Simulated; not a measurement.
# Gradients around a point defect in KCl with Li replacing K

Defect: Li replacing K, neutral cell, 54 atoms; a supercell of KCl (rock salt type, Fm-3m) built from a structure deposited in the COD, with all atoms left at the host's positions.

```
Li K Cl
1.0
     0.00000    9.43941    9.43941
     9.43941    0.00000    9.43941
     9.43941    9.43941    0.00000
Li K Cl
1 26 27
Direct
  0.00000 0.00000 0.00000
  0.00000 0.00000 0.33333
  0.00000 0.00000 0.66667
  0.00000 0.33333 0.00000
  0.00000 0.33333 0.33333
  0.00000 0.33333 0.66667
  0.00000 0.66667 0.00000
  0.00000 0.66667 0.33333
  0.00000 0.66667 0.66667
  0.33333 0.00000 0.00000
  0.33333 0.00000 0.33333
  0.33333 0.00000 0.66667
  0.33333 0.33333 0.00000
  0.33333 0.33333 0.33333
  0.33333 0.33333 0.66667
  0.33333 0.66667 0.00000
  0.33333 0.66667 0.33333
  0.33333 0.66667 0.66667
  0.66667 0.00000 0.00000
  0.66667 0.00000 0.33333
  0.66667 0.00000 0.66667
  0.66667 0.33333 0.00000
  0.66667 0.33333 0.33333
  0.66667 0.33333 0.66667
  0.66667 0.66667 0.00000
  0.66667 0.66667 0.33333
  0.66667 0.66667 0.66667
  0.16667 0.16667 0.16667
  0.16667 0.16667 0.50000
  0.16667 0.16667 0.83333
  0.16667 0.50000 0.16667
  0.16667 0.50000 0.50000
  0.16667 0.50000 0.83333
  0.16667 0.83333 0.16667
  0.16667 0.83333 0.50000
  0.16667 0.83333 0.83333
  0.50000 0.16667 0.16667
  0.50000 0.16667 0.50000
  0.50000 0.16667 0.83333
  0.50000 0.50000 0.16667
  0.50000 0.50000 0.50000
  0.50000 0.50000 0.83333
  0.50000 0.83333 0.16667
  0.50000 0.83333 0.50000
  0.50000 0.83333 0.83333
  0.83333 0.16667 0.16667
  0.83333 0.16667 0.50000
  0.83333 0.16667 0.83333
  0.83333 0.50000 0.16667
  0.83333 0.50000 0.50000
  0.83333 0.50000 0.83333
  0.83333 0.83333 0.16667
  0.83333 0.83333 0.50000
  0.83333 0.83333 0.83333
```

Atoms are numbered from 1 in the order listed; like atoms form one site, named after its first atom.

The defect sits at fractional position (0.0000, 0.0000, 0.0000).

All values are calculated (DFT, PBE, plane waves and PAW, scalar-relativistic, 420 eV cutoff, Γ-centred 2×2×2 k-points, Fermi–Dirac smearing 0.01 eV), not measured.

C_Q = eQV_zz/h, which is 24.18 MHz for Q = 1 b and V_zz = 10²¹ V/m²; η = (V_xx − V_yy)/V_zz.

Moments used: Q(7Li) = -40.10 mb; Q(35Cl) = -81.12 mb; Q(39K) = 60.30 mb.

Problem. List the sites by distance from the defect with their parameters.

Solution. The run is not spin-polarised.

```csv
site,atoms alike,distance (Å),to the next image (Å),V_zz (10²¹ V/m²),η,C_Q (MHz)
Li,1,0.00,13.35,0.00,–,0
Cl30,6,3.15,11.34,1.83,0.00,-3.58
K2,12,4.45,8.90,0.034,0.92,0.050
Cl28,8,5.45,9.44,-0.035,0.00,0.069
K15,6,6.29,9.95,0.054,0.00,0.079
Cl32,12,7.04,7.04,0.016,0.45,-0.031
K5,8,7.71,7.71,<0.005,–,≈0
Cl41,1,9.44,9.44,0.00,–,0
```

In the pure host every site is cubic and has no gradient, so all of these come from the defect and its images; values under about 0.05 can also be numerical noise.

The impurity has 6 Cl at 3.15 Å.

The defect repeats with the cell of 54 atoms, so it feels its images. Cl32, K5 and Cl41 lie about as near to a second image as to the first, so V_zz and η there (zeros too) aren't those beside a lone defect. The neighbours have not yet relaxed around the defect (largest force 0.34 eV/Å), and relaxing can change the values around it severalfold.

A run of the calculation behind this (54 atoms in its input) needed 26 s (wall time) on 4 threads of Intel Xeon Platinum 8488C (Sapphire Rapids), with a peak memory of 5.8 GiB. The command was `dft run input.yaml --threads 4 --pin off --max-ram 8192MiB --backend cpu --events-out ev --progress --plain --runs-dir out`. The machine was shared, and the program was a development build.
